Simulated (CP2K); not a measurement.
The system is TiB2.

```
Ti B
1.0
     3.02920    0.00000    0.00000
    -1.51460    2.62336    0.00000
     0.00000    0.00000    3.22840
Ti B
1 2
Direct
  0.00000 0.00000 0.00000
  0.66667 0.33333 0.50000
  0.33333 0.66667 0.50000
```

Program: CP2K 2026.2. Alike in all runs: task band structure; no spin polarisation; cell as given; k mesh 10 × 10 × 8.

Order these runs on this cell by their pressure, lowest first.
A. level r2SCAN; potentials or basis POTENTIAL_UZH Ti GTH-SCAN-q12, B GTH-SCAN-q3; TZVP-MOLOPT-SCAN-GTH basis; smearing fermi-dirac 0.01 eV; EPS_DEFAULT 1.0E-9; points a segment of the path (NPOINTS) 8; bands added on the path 6; CUTOFF of the grids 675 Ry
B. level PBEsol; potentials or basis POTENTIAL_UZH Ti GTH-PBE-q12, B GTH-PBE-q3; TZVP-MOLOPT-PBE-GTH basis; smearing fermi-dirac 0.1 eV; EPS_DEFAULT 1.0E-10; points a segment of the path (NPOINTS) 6; bands added on the path 2; CUTOFF of the grids 450 Ry
C. level LDA; potentials or basis GTH_POTENTIALS Ti GTH-PADE-q12, B GTH-PADE-q3; TZVP-MOLOPT-PBE-GTH basis; smearing fermi-dirac 0.1 eV; EPS_DEFAULT 1.0E-9; points a segment of the path (NPOINTS) 10; bands added on the path 2; CUTOFF of the grids 450 Ry

C (-369.0 GPa), B (-3.9 GPa), A (-1.5 GPa).

Caveats: the basis of atomic orbitals isn't converged, which shifts pressures, moduli and gaps; the potentials were made for another functional, which shifts forces and pressure (some runs); the pressure on the cell as given is tens of GPa (some runs).

Runs at the PBE level aren't shown here.

Wall times with 3 atoms in the input: LDA band structure, 89 s; PBEsol band structure, 1.8 min; r2SCAN band structure, 4 min. They ran on one thread of Intel Xeon 6975P-C (Granite Rapids). Launch command: `OMP_NUM_THREADS=1 cp2k.psmp -i tib2_bands.inp -o tib2_bands.out`. The times give a sense of scale, and aren't a controlled comparison. The hosts were shared, so the times are rough.
